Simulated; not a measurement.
Crystal: PdAu3.

```
Au Pd
1.0
     4.07108    0.00000    0.00000
     0.00000    4.07108    0.00000
     0.00000    0.00000    4.07108
Au Pd
3 1
Direct
  0.50000 0.50000 0.00000
  0.50000 0.00000 0.50000
  0.00000 0.50000 0.50000
  0.00000 0.00000 0.00000
```

The cell comes from a database or a generator and needn't be the stable form of this composition.

Base run:

```yaml
Program: an electronic-structure code
Functional: r2SCAN
Potentials_or_basis: all-electron LAPW, scalar-relativistic
Cutoff: 231 eV (chosen from the basis error)
Basis_error_allowed: 0.002 eV/atom
k_mesh: 7 × 7 × 7
Occupations: fermi-dirac, width 0.05 eV
Spin: no spin polarisation
```

Its results: pressure -0.4 GPa.

**Question.** The run is repeated on the same cell with these changes: functional from r2SCAN to LDA. What comes out?

**Answer.** Pressure -10.0 GPa.

Wall times with 4 atoms in the input: LDA band structure, 40 s; r2SCAN band structure, 44 s. They ran on 2 threads of Arm Neoverse V1. The times give a sense of scale, and aren't a controlled comparison. The hosts were shared with other jobs. The program was a development build.
